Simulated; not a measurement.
# SiC with a defect (La on a Si site): a single-point run

Aim: the field gradients at the nuclei of SiC with a defect (La on a Si site), from a sound single-point run.

Program: an electronic-structure code. Level of theory: DFT, PBE, plane-wave PAW, default files, scalar-relativistic. These are calculated values, not measurements.

### 1 The system as given

Symmetry: F-43m, No. 216, cubic system. The conventional cell has a = 13.074 Å, b = 13.074 Å, c = 13.074 Å, α = 90.00°, β = 90.00°, γ = 90.00°. La (site symmetry -43m) is surrounded by 4 C at 1.89 Å. Si (site symmetry m) is surrounded by 4 C at 1.89 Å. Around Si (site symmetry 3m) lie 4 C at 1.89 Å. Si (site symmetry 2mm) is surrounded by 4 C at 1.89 Å. Around C (site symmetry 3m) lie 1 La at 1.89 Å and 3 Si at 1.89 Å. C (site symmetry 2mm) has 4 Si at 1.89 Å as nearest neighbours. C (site symmetry m) has 4 Si at 1.89 Å as nearest neighbours. Only part of the 10 independent sites is listed.

The input asks for a charge of -1 e on the cell.

Coordinates:

```cif
data_structure
_symmetry_space_group_name_H-M 'F-43m'
_symmetry_Int_Tables_number 216
_cell_length_a 13.0740
_cell_length_b 13.0740
_cell_length_c 13.0740
_cell_angle_alpha 90.000
_cell_angle_beta 90.000
_cell_angle_gamma 90.000
_cell_volume 2234.73
loop_
_atom_site_label
_atom_site_type_symbol
_atom_site_symmetry_multiplicity
_atom_site_Wyckoff_symbol
_atom_site_fract_x
_atom_site_fract_y
_atom_site_fract_z
_atom_site_occupancy
La1 La 4 a 0.00000 0.00000 0.00000 1
Si1 Si 48 h 0.16667 0.00000 0.16667 1
Si2 Si 16 e 0.83333 0.33333 0.16667 1
Si3 Si 16 e 0.16667 0.16667 0.33333 1
Si4 Si 24 f 0.50000 0.16667 0.00000 1
C1 C 16 e 0.08333 0.41667 0.58333 1
C2 C 24 g 0.25000 0.41667 0.75000 1
C3 C 48 h 0.58333 0.25000 0.91667 1
C4 C 16 e 0.41667 0.08333 0.91667 1
C5 C 4 c 0.25000 0.25000 0.25000 1
```

### 2 Input and run

Contents of input.yaml:

```yaml
crystal:
  lattice:
    - [0.0, 6.537, 6.537]
    - [6.537, 0.0, 6.537]
    - [6.537, 6.537, 0.0]
  atoms:
    - { symbol: La, position: [0.0, 0.0, 0.0] }
    - { symbol: Si, position: [0.0, 0.0, 0.3333333333] }
    - { symbol: Si, position: [0.0, 0.0, 0.6666666667] }
    - { symbol: Si, position: [0.0, 0.3333333333, 0.0] }
    - { symbol: Si, position: [0.0, 0.3333333333, 0.3333333333] }
    - { symbol: Si, position: [0.0, 0.3333333333, 0.6666666667] }
    - { symbol: Si, position: [0.0, 0.6666666667, 0.0] }
    - { symbol: Si, position: [0.0, 0.6666666667, 0.3333333333] }
    - { symbol: Si, position: [0.0, 0.6666666667, 0.6666666667] }
    - { symbol: Si, position: [0.3333333333, 0.0, 0.0] }
    - { symbol: Si, position: [0.3333333333, 0.0, 0.3333333333] }
    - { symbol: Si, position: [0.3333333333, 0.0, 0.6666666667] }
    - { symbol: Si, position: [0.3333333333, 0.3333333333, 0.0] }
    - { symbol: Si, position: [0.3333333333, 0.3333333333, 0.3333333333] }
    - { symbol: Si, position: [0.3333333333, 0.3333333333, 0.6666666667] }
    - { symbol: Si, position: [0.3333333333, 0.6666666667, 0.0] }
    - { symbol: Si, position: [0.3333333333, 0.6666666667, 0.3333333333] }
    - { symbol: Si, position: [0.3333333333, 0.6666666667, 0.6666666667] }
    - { symbol: Si, position: [0.6666666667, 0.0, 0.0] }
    - { symbol: Si, position: [0.6666666667, 0.0, 0.3333333333] }
    - { symbol: Si, position: [0.6666666667, 0.0, 0.6666666667] }
    - { symbol: Si, position: [0.6666666667, 0.3333333333, 0.0] }
    - { symbol: Si, position: [0.6666666667, 0.3333333333, 0.3333333333] }
    - { symbol: Si, position: [0.6666666667, 0.3333333333, 0.6666666667] }
    - { symbol: Si, position: [0.6666666667, 0.6666666667, 0.0] }
    - { symbol: Si, position: [0.6666666667, 0.6666666667, 0.3333333333] }
    - { symbol: Si, position: [0.6666666667, 0.6666666667, 0.6666666667] }
    - { symbol: C, position: [0.0833333333, 0.0833333333, 0.0833333333] }
    - { symbol: C, position: [0.0833333333, 0.0833333333, 0.4166666667] }
    - { symbol: C, position: [0.0833333333, 0.0833333333, 0.75] }
    - { symbol: C, position: [0.0833333333, 0.4166666667, 0.0833333333] }
    - { symbol: C, position: [0.0833333333, 0.4166666667, 0.4166666667] }
    - { symbol: C, position: [0.0833333333, 0.4166666667, 0.75] }
    - { symbol: C, position: [0.0833333333, 0.75, 0.0833333333] }
    - { symbol: C, position: [0.0833333333, 0.75, 0.4166666667] }
    - { symbol: C, position: [0.0833333333, 0.75, 0.75] }
    - { symbol: C, position: [0.4166666667, 0.0833333333, 0.0833333333] }
    - { symbol: C, position: [0.4166666667, 0.0833333333, 0.4166666667] }
    - { symbol: C, position: [0.4166666667, 0.0833333333, 0.75] }
    - { symbol: C, position: [0.4166666667, 0.4166666667, 0.0833333333] }
    - { symbol: C, position: [0.4166666667, 0.4166666667, 0.4166666667] }
    - { symbol: C, position: [0.4166666667, 0.4166666667, 0.75] }
    - { symbol: C, position: [0.4166666667, 0.75, 0.0833333333] }
    - { symbol: C, position: [0.4166666667, 0.75, 0.4166666667] }
    - { symbol: C, position: [0.4166666667, 0.75, 0.75] }
    - { symbol: C, position: [0.75, 0.0833333333, 0.0833333333] }
    - { symbol: C, position: [0.75, 0.0833333333, 0.4166666667] }
    - { symbol: C, position: [0.75, 0.0833333333, 0.75] }
    - { symbol: C, position: [0.75, 0.4166666667, 0.0833333333] }
    - { symbol: C, position: [0.75, 0.4166666667, 0.4166666667] }
    - { symbol: C, position: [0.75, 0.4166666667, 0.75] }
    - { symbol: C, position: [0.75, 0.75, 0.0833333333] }
    - { symbol: C, position: [0.75, 0.75, 0.4166666667] }
    - { symbol: C, position: [0.75, 0.75, 0.75] }
total_charge: -1
kpoints:
  mp_grid: { grid: [3, 3, 3] }
scf:
  occupations: { method: fermi_dirac, width: 0.01 }
  max_iter: 75
hamiltonian:
  xc: pbe
  pseudopotentials: { kind: paw }
output:
  forces: true
  stress: true
  populations: true
  efg: { quadrupole_moments_barn: { La: 0.206 }, contact_densities: true }
basis:
  ecutwfc: "400 K"
```

Started as:

```sh
dft run input.yaml --threads 1 --pin off --max-ram 3072MiB --backend cpu --events-out ev --progress --plain --runs-dir out
```

The program printed:

```text
Error: inconsistent input (basis.ecutwfc, kpoints): the smallest per-k basis holds n_pw = 0 plane waves (k-point 1, counted from 0 among those solved) but the deck needs at least 113 band(s) per channel, and no run solves more bands than the smallest per-k basis has plane waves; raise basis.ecutwfc until the smallest per-k basis, which caps the automatic band count, holds at least 113 plane waves
```

Run time: 0.18 s. Hardware: 1 thread of AMD EPYC 7R43 (Zen 3), shared host; peak memory 0.1 GiB.

### 3 Diagnosis

The run ended at the input check. Its message: «inconsistent input (basis.ecutwfc, kpoints): the smallest per-k basis holds n_pw = 0 plane waves (k-point 1, counted from 0 among those solved) but the deck needs at least 113 band(s) per channel ...»

The suspect setting: basis.ecutwfc is 400 K. The trouble is the unit typed with the number. At this value the smallest basis holds 0 plane waves, fewer than the 113 bands to be solved.

Fix: delete basis.ecutwfc (the default then holds).

### 4 The mended run

Other changes include scf.max_iter.

input.yaml, as its differences from that of step 2:

```diff
@@ -65,3 +65,2 @@
   occupations: { method: fermi_dirac, width: 0.01 }
-  max_iter: 75
 hamiltonian:
@@ -74,3 +73 @@
   efg: { quadrupole_moments_barn: { La: 0.206 }, contact_densities: true }
-basis:
-  ecutwfc: "400 K"
```

Started as:

```sh
dft run input.yaml --threads 1 --pin off --max-ram 3072MiB --backend cpu --events-out ev --progress --plain --runs-dir out
```

The main lines of its log:

```text
[...]
Basis set: ecut = 420 eV, 10969 PW (Γ), exchange–correlation on 128×128×128 points (8 copies of the dense FFT grid, shifted against one another)
[...]
k-points: 4 of 27 (time reversal used)
[...]
SCF iter   1: F=—  HF=-29542.058740 eV  |F-HF|=—  |Δ(HF+E_count)|=         —  Δρ=9.12e-3  dr2=8.23e-1  ethr=1.77e-3  ⟨swp⟩=6.0  Hψ=3083  notcnv=0  defer=70
preconditioner: auto → Resta (q_TF=auto, 2.343 Å⁻¹)  ε∞=4.9  [insulator: Δε(μ)=0.524 eV  Ē_g=11.819 eV  σ=0.010 eV  W_gap=1.00  n_scr=112 (ndim 8)  ℏωp=23.4 eV  f_vac=0.000  D(μ)=0.00/eV (n_scr^D=0)  ε∞_Penn≈4.9]
SCF iter   2: F=—  HF=-29541.901205 eV  |F-HF|=—  |Δ(HF+E_count)|=   1.58e-1  Δρ=4.33e-3  dr2=1.50e-1  ethr=3.67e-4  ⟨swp⟩=2.0  Hψ=1238  notcnv=0  defer=189
[...]
SCF iter   6: F=—  HF=-29541.867953 eV  |F-HF|=—  |Δ(HF+E_count)|=   2.40e-4  Δρ=7.58e-6  dr2=3.18e-7  ethr=4.07e-9  ⟨swp⟩=2.0  Hψ=955  notcnv=0  defer=189
SCF iter   7: F=-29541.867953 eV  HF=-29541.867953 eV  |F-HF|=2.15e-9  |Δ(HF+E_count)|=   2.35e-7  Δρ=1.45e-6  dr2=1.35e-8  ethr=4.46e-11  ⟨swp⟩=13.0  Hψ=3975  notcnv=0
[...]
SCF converged after 7 iterations
Free energy (F): -29541.867953 eV
[...]
E sigma→0 (E₀):  -29541.867953 eV
Fermi energy:    11.662831 eV
[...]
  P = ⅓ Tr σ = 10.9604 GPa (109.604 kbar)
[...]
```

It took 71 s on 1 thread of AMD EPYC 7R43 (Zen 3), shared host; peak memory 1.1 GiB.

Like atoms gathered into sites:

```
site              atoms  distance from the defect (Å)  V_zz (10²¹ V/m²)     η  C_Q (MHz)
  La                  1                          0.00              0.00     –  0 (¹³⁹La)
 C28     28, 30, 34, 46                          1.89             -0.82  0.00          –
 Si2      2, 3, 4, 6, …                          3.08             -0.70  0.66          –
 C33  33, 35, 36, 39, …                          3.61              0.12  0.26          –
Si15  15, 17, 18, 23, …                          4.36             -0.10  0.46          –
 C29  29, 31, 32, 37, …                          4.75            -0.096  0.10          –
 Si5      5, 11, 13, 14                          5.34              0.16  0.00          –
 Si9      9, 21, 25, 27                          5.34            -0.006  0.00          –
 C41     41, 42, 44, 50                          5.66            -0.046  0.00          –
 C54                 54                          5.66              0.00     –          –
```

Conventions: |V_zz| ≥ |V_yy| ≥ |V_xx|, η = (V_xx − V_yy)/V_zz, C_Q = eQV_zz/h. Nuclear quadrupole moments: year-2017 set (Pyykkö). A dash under C_Q marks elements without a common quadrupolar isotope.

### 5 Summary of results

```
                           quantity                    value
                          first try                  refused
                              cause               wrong unit
                         second try  converged, 7 SCF cycles
energy (zero set by the potentials)           -29541.8680 eV
                           pressure                10.96 GPa
                    gap on the mesh                  0.63 eV
                      largest force              11.483 eV/Å
               largest V_zz in size  0.82 × 10²¹ V/m² at C28
```

**Reading.** The mended input goes through in 7 SCF cycles. The largest force in the second run is 11.483 eV/Å, so the atoms are not at their relaxed places.

The gaps are Kohn-Sham values of a semilocal functional, not quasiparticle or optical gaps. Such gaps usually fall short of the measured ones.
